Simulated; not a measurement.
Bulk crystal (TiGe$_{2}$) after relaxation:

```yaml
crystal:
  lattice:
    - [0.00000, 4.36626, 4.26296]
    - [2.49620, 0.00000, 4.26296]
    - [2.49620, 4.36626, 0.00000]
  atoms:
    - { symbol: Ti, position: [0.00000, 0.00000, 0.00000] }
    - { symbol: Ti, position: [0.25000, 0.25000, 0.25000] }
    - { symbol: Ge, position: [0.66833, 0.66833, 0.33167] }
    - { symbol: Ge, position: [0.33167, 0.33167, 0.66833] }
    - { symbol: Ge, position: [0.58167, 0.58167, 0.91833] }
    - { symbol: Ge, position: [0.91833, 0.91833, 0.58167] }
```

Miller indices refer to the conventional cell of Fddd (No. 70), a = 4.992 Å, b = 8.526 Å, c = 8.733 Å, α = 90.00°, β = 90.00°, γ = 90.00°.

The (111) slab of 18 planes, 10.6 Å thick with 15 Å of vacuum as cut; outer planes Ge (top) and Ge (bottom).

Method: DFT PBEsol, scalar-relativistic, plane waves, PAW. Cutoff 420 eV; k points 7×7×1 on the computed 18-atom cell (Γ-centred); Gaussian smearing, width 0.10 eV; no spin polarisation. A dipole correction removes the field between periodic images along c.

The work function read from the bulk's Fermi level differs by 0.38 eV, so the slab's middle doesn't match the bulk reference (too thin, or relaxed to another structure or magnetic state). The slab's middle planes relax by over 3 % too, so it holds no bulk-like region. On relaxing, some neighbouring planes pass each other, so their spacing turns negative.

Results for the relaxed slab:

```
Surface energy (mean of both faces)   : 1.59 J/m²
Work function                         : 4.75 eV (top), 4.19 eV (bottom)
Dipole of the slab along +c, per cell : -0.07 e·Å
```

Relaxation lowers the energy by 0.204 J/m² a face; the largest move is 0.643 Å.

```
plane (bottom to top) atoms spacing to next, bulk (Å) relaxed (Å) change (%)
                    1     Ge                      0.316        0.459       +45.3
                    2     Ti                      0.966        0.849       -12.1
                    3     Ti                      0.316       -0.161      -150.9
                    4     Ge                      0.966        1.400       +45.0
                    5     Ge                      0.335        0.360        +7.4
                    6     Ge                      0.966        0.903        -6.5
                    7     Ge                      0.316        0.350       +11.0
                    8     Ti                      0.966        1.009        +4.5
                    9     Ti                      0.316        0.320        +1.5
                   10     Ge                      0.966        0.924        -4.3
                   11     Ge                      0.335        0.403       +20.3
                   12     Ge                      0.966        1.139       +17.9
                   13     Ge                      0.316        0.044       -85.9
                   14     Ti                      0.966        0.940        -2.7
                   15     Ti                      0.316        0.605       +91.6
                   16     Ge                      0.966        0.996        +3.1
                   17     Ge                      0.335       -0.065      -119.4
                   18     Ge
```

Wall times, where recorded: PBEsol single point (2 runs, 6 to 18 atoms), 28 s to 2.9 min each on 2 threads; PBEsol cell relaxation (6 atoms), 6.5 min on one thread; PBEsol relaxation (18 atoms), 38 min on 2 threads. They ran on various Arm Neoverse and Intel Xeon processors. Launch command of the longest: `dft run input.yaml --threads 2 --pin off --max-ram 5120MiB --backend cpu --events-out ev --progress --plain --runs-dir out`. This isn't a like-for-like benchmark. The hosts were shared with other jobs. The program was a development build.
